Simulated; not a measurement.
## WO3 with an O vacancy: gradients before and after relaxing the atoms

Start: a supercell of WO3 (space group P4/nmm) built from a Materials Project structure (computed, not necessarily an observed phase), with all atoms left at the host's positions.

Space group I4mm (No. 107); a = 10.6500, c = 7.8890 Å.

```csv
site,Wyckoff,site symmetry,x,y,z
W1,2a,4mm,0.5000,0.5000,0.2826
W2,2a,4mm,0.0000,0.0000,0.2826
W3,4b,2mm.,0.5000,0.0000,0.2826
W5,8c,..m,0.2500,0.2500,0.7174
O9,2a,4mm,0.5000,0.5000,0.0054
O10,4b,2mm.,0.5000,0.0000,0.5054
O12,8c,..m,0.2500,0.2500,0.4946
O16,8c,..m,0.3750,0.3750,0.7500
O17,8c,..m,0.3750,0.3750,0.2500
O18,16e,1,0.3750,0.8750,0.7500
```

One atom of each set is listed; the run and its k-mesh use a cell of 31 atoms with edges of 8.50, 8.50, 8.50 Å.

Method: Kohn–Sham DFT, PBE, plane waves and PAW, scalar-relativistic, 420 eV cutoff, Γ-centred 3×3×3 k-points, Fermi–Dirac smearing 0.01 eV, cell charge +2.

The largest force at the start is 6.2 eV/Å. Relaxing the ions at fixed cell moves them by 0.401 Å at most (atom 1, W) and 0.160 Å rms.

```tsv
site	moved (Å)	first shell before	first shell after	V_zz before (10²¹ V/m²)	η before
W1	0.401	5 O at 1.90–2.19 Å	5 O at 1.83–1.87 Å	107.1	0.00
W2	0.128	5 O at 1.76–1.90 Å	5 O at 1.84–1.87 Å	64.4	0.00
W3	0.048	6 O at 1.76–2.19 Å	6 O at 1.75–2.20 Å	16.00	0.01
W5	0.026	6 O at 1.76–2.19 Å	6 O at 1.75–2.22 Å	18.53	0.80
O9	0.048	2 W at 1.76–2.19 Å, angle 180°	2 W at 1.83–1.84 Å, angle 180°	11.24	0.00
O10	0.038	2 W at 1.76–2.19 Å, angle 180°	2 W at 1.75–2.20 Å, angle 180°	1.35	0.02
O12	0.217	2 W at 1.76–2.19 Å, angle 180°	2 W at 1.75–2.22 Å, angle 168°	-2.96	0.34
O16	0.242	2 W at 1.90 Å, angle 180°	2 W at 1.87–1.96 Å, angle 169°	4.76	0.61
O17	0.203	2 W at 1.90 Å, angle 180°	2 W at 1.87–1.96 Å, angle 157°	-5.68	0.80
O18	0.046	2 W at 1.90 Å, angle 180°	2 W at 1.89–1.92 Å, angle 179°	4.32	0.67
```

(1) What are V_zz and η after the relaxation?

Results:

(1) 

```json
{"site": "W1", "V_zz after": "71.5", "η after": "0.00", "change of V_zz": "-35.54"}
{"site": "W2", "V_zz after": "67.9", "η after": "0.00", "change of V_zz": "+3.46"}
{"site": "W3", "V_zz after": "11.40", "η after": "0.05", "change of V_zz": "-4.60"}
{"site": "W5", "V_zz after": "-30.0", "η after": "0.12", "change of V_zz": "–"}
{"site": "O9", "V_zz after": "7.88", "η after": "0.00", "change of V_zz": "-3.36"}
{"site": "O10", "V_zz after": "1.15", "η after": "0.04", "change of V_zz": "-0.20"}
{"site": "O12", "V_zz after": "-3.07", "η after": "0.53", "change of V_zz": "-0.11"}
{"site": "O16", "V_zz after": "5.97", "η after": "0.75", "change of V_zz": "+1.21"}
{"site": "O17", "V_zz after": "5.58", "η after": "0.79", "change of V_zz": "–"}
{"site": "O18", "V_zz after": "4.42", "η after": "0.88", "change of V_zz": "+0.10"}
```

The largest change of V_zz along a kept axis is on W1, from 107.1 to 71.5. In per cent, |V_zz| changes by -33 to +5 on W, -30 to +25 on O (all sites that start above 2, bar those whose gradient vanishes or changes sign or whose main axis turns by over 40°). Where |V_zz| stays above 0.1 and the axes keep their order, η moves most on O18, from 0.67 to 0.88. On W5, O17 the largest principal value lies along another axis in the second run, so the two V_zz can't be compared directly. The electronic state changes along with the positions (a gap opens), so the changes aren't those of geometry alone. The host's own positions weren't relaxed first, so part of the change far from the defect can be the host's relaxation.

The defect repeats with the cell of 31 atoms, so it feels its images: sites between two images don't show the values beside a lone defect, and zeros or small values of η there can come from the images' arrangement. O and W carry a gradient in the pure host already, so the values there aren't the defect's effect alone. A uniform background compensates the cell's charge. Without spin–orbit coupling the gradients at and beside W can be off by some per cent, at some sites by more.
Before: The run isn't spin-polarised, and a state with spin may lie lower. The defect cell has no gap above 0.1 eV on its mesh, so the values can hang on the smearing and the k-mesh. The neighbours have not yet relaxed around the defect (largest force 6.2 eV/Å), so the values at and beside it are those of a strained start, not of the defect in a real crystal.

Of two timed runs behind this (inputs of 31 atoms), the shorter took 45 s of wall time and the longer 2.8 min, on one thread of AMD EPYC 9R14 (Zen 4). Launch command: `dft run input.yaml --threads 1 --pin off --max-ram 3072MiB --backend cpu --events-out ev --progress --plain --runs-dir out`. The machines were shared, so the times are rough. The program was a development build.
